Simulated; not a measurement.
A run of the program is set up as follows.

File input.yaml:

```yaml
crystal:
  lattice:
    - [3.115202, 0.0, 0.0]
    - [0.0, 3.115202, 0.0]
    - [0.0, 0.0, 3.115202]
  atoms:
    - { symbol: Rh, position: [0.0, 0.0, 0.0] }
    - { symbol: Ti, position: [0.5, 0.5, 0.5] }
kpoints:
  mp_grid: { grid: [9, 9, 9] }
scf:
  occupations: { method: fermi_dirac, width: 0.05 }
hamiltonian:
  xc: pbesol
  pseudopotentials: { kind: all_electron, lapw: { basis_error: 0.001 } }
output:
  forces: true
  stress: true
relax:
  f_tol: 0.02
  max_steps: 60
  cell: {}
```

Potentials or basis: all-electron LAPW, scalar-relativistic.

The run is started by

```console
$ dft run input.yaml --threads 1 --pin off --max-ram 3072MiB --backend cpu --events-out ev --progress --plain --runs-dir out
```

Q: Estimate the relaxed volume.

A: 14.49 Å³/atom.

Q: What does it give for the space group after relaxing (to 0.05 Å)?

A: Pm-3m (No. 221).

Q: Estimate the relaxed cell.

A: a = 3.072 Å, b = 3.072 Å, c = 3.072 Å, α = 90.00°, β = 90.00°, γ = 90.00°.

Step by step:
| step | energy change (eV) | largest force (eV/Å) | volume (Å³) |
| --- | --- | --- | --- |
| 1 | 0.0000 | 0.0000 | 30.23 |
| 2 | -0.0024 | 0.0000 | 27.86 |
| 3 | -0.0323 | 0.0000 | 29.06 |
| 4 | -0.0325 | 0.0000 | 28.98 |
| 5 | -0.0325 | 0.0000 | 28.98 |

Time and hardware: the PBEsol cell relaxation behind this (2 atoms in its input) needed 37 s of wall time on one thread of Arm Neoverse V1, with a peak memory of 0.32 GiB. The host was shared, so the time is rough. The program was a development build.
